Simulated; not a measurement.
# Pressure against volume: MgSe

```yaml
crystal:
  lattice:
    - [0.00000, 2.73372, 2.73372]
    - [2.73372, 0.00000, 2.73372]
    - [2.73372, 2.73372, 0.00000]
  atoms:
    - { symbol: Mg, position: [0.00000, 0.00000, 0.00000] }
    - { symbol: Se, position: [0.50000, 0.50000, 0.50000] }
```

The conventional cell has a = 5.467 Å, b = 5.467 Å, c = 5.467 Å, α = 90.00°, β = 90.00°, γ = 90.00°. Around Mg (atom 1) lie 6 Se at 2.73 Å. Around Se (atom 2) lie 6 Mg at 2.73 Å.

The cell is the one relaxed in the Materials Project (mp-10760), not relaxed further here; entries there can be hypothetical.

All numbers are computed: DFT, r2SCAN, all-electron LAPW, scalar-relativistic; DFT, r2SCAN, PAW with the program's default frozen-core files, scalar-relativistic.

For LAPW: a Γ-centred 10×10×10 k mesh, Fermi–Dirac smearing of 0.01 eV, basis error target 1 meV/atom, no spin polarisation. PAW takes a cutoff of 500 eV at this cell (files made with PBE, cores remade for this functional). The runs share mesh, smearing and spin set-up. Plane-wave (PAW) pressures include the program's estimate of the Pulay term.

The cell above is scaled evenly, with fractional coordinates and shape held.

```json
{"V/V(cell)": "0.9405", "V (Å³/atom)": "19.214", "P, LAPW (GPa)": "4.80", "P, PAW (GPa)": "4.82", "gap on the k mesh, LAPW (eV)": "2.59", "free energy over the lowest listed, PAW (meV/atom)": "18.0"}
{"V/V(cell)": "0.9700", "V (Å³/atom)": "19.817", "P, LAPW (GPa)": "2.32", "P, PAW (GPa)": "2.34", "gap on the k mesh, LAPW (eV)": "2.54", "free energy over the lowest listed, PAW (meV/atom)": "4.7"}
{"V/V(cell)": "1.0000", "V (Å³/atom)": "20.430", "P, LAPW (GPa)": "0.15", "P, PAW (GPa)": "0.17", "gap on the k mesh, LAPW (eV)": "2.48", "free energy over the lowest listed, PAW (meV/atom)": "0.0"}
{"V/V(cell)": "1.0300", "V (Å³/atom)": "21.043", "P, LAPW (GPa)": "-1.71", "P, PAW (GPa)": "-1.69", "gap on the k mesh, LAPW (eV)": "2.43", "free energy over the lowest listed, PAW (meV/atom)": "3.0"}
{"V/V(cell)": "1.0600", "V (Å³/atom)": "21.656", "P, LAPW (GPa)": "-3.31", "P, PAW (GPa)": "-3.29", "gap on the k mesh, LAPW (eV)": "2.38", "free energy over the lowest listed, PAW (meV/atom)": "12.6"}
```

What do Birch–Murnaghan fits to the pressures give?

LAPW: V0 = 20.48 Å³/atom, B0 = 66 GPa, B0′ = 4.1; PAW: V0 = 20.48 Å³/atom, B0 = 66 GPa, B0′ = 4.1.

PAW's V0 lies 0.03 % from the all-electron value and its B0 -0.1 %. Symmetry fixes shape and coordinates here, so this is the relaxed modulus.

Run times: 10 timed runs behind this (inputs of 2 atoms) took 6 to 18 s of wall time each (median 7.9 s), on one thread (processor not recorded). The program was a development build.
